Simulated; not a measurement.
SiO2:

```xyz
12
Lattice="8.2771 0.0000 0.0000 0.0000 4.4043 2.4810 0.0000 -4.4043 2.4810" Properties=species:S:1:pos:R:3 pbc="T T T"
Si    0.5187    1.4465    2.4589
Si    4.6573   -1.4465    2.4589
Si    3.6198    1.4465    2.4589
Si    7.7583   -1.4465    2.4589
O     7.9185    1.9088    3.7283
O     4.1385    0.0000    1.9679
O     0.3586   -1.9088    3.7283
O     6.2078   -1.3758    2.8908
O     3.7800   -1.9088    3.7283
O     2.0693    1.3758    2.8908
O     4.4971    1.9088    3.7283
O     0.0000    0.0000    1.9679
```

The cell comes from a database or a generator and needn't be the stable form of this composition.

Base run:

- Program: an electronic-structure code
- Functional: PBEsol
- Potentials or basis: built-in PAW
- Cutoff: 420 eV (not typed: the program's choice for these potentials)
- k mesh: 4 × 6 × 6
- Occupations: fermi-dirac, width 0.05 eV
- Spin: no spin polarisation

Its results: band gap on the k mesh 5.78 eV, direct; pressure 2.2 GPa; largest force 0.147 eV/Å.

After a change of settings the same cell gave: band gap on the k mesh 6.42 eV, direct; pressure 0.1 GPa; largest force 0.019 eV/Å. Which change was it?
A. functional from PBEsol to LDA
B. functional from PBEsol to r2SCAN; cutoff from 420 eV (not typed: the program's choice for these potentials) to 500 eV (not typed: the program's choice for these potentials)
C. functional from PBEsol to PBE; k mesh from 4 × 6 × 6 to 2 × 3 × 3
D. functional from PBEsol to PBE; cutoff from 420 eV (not typed: the program's choice for these potentials) to 250 eV

B.

r2SCAN gives the wider gap, since meta-GGAs in the generalised Kohn-Sham scheme recover part of the derivative discontinuity.

Caveats: the PAW data sets come from PBE, with cores solved anew for the run's functional, which leaves a small shift of forces and pressure.

Wall-clock times with 12 atoms in the input: PBE single point (2 runs), 2 to 6.1 s each; PBEsol band structure, 38 s; r2SCAN band structure, 63 s; LDA band structure, 64 s. They ran on 4 threads of Arm Neoverse V1. Launch command: `dft run input.yaml --threads 4 --pin off --max-ram 11264MiB --backend cpu --events-out ev --progress --plain --runs-dir out`. This isn't a like-for-like benchmark. The hosts were shared with other jobs. The program was a development build.
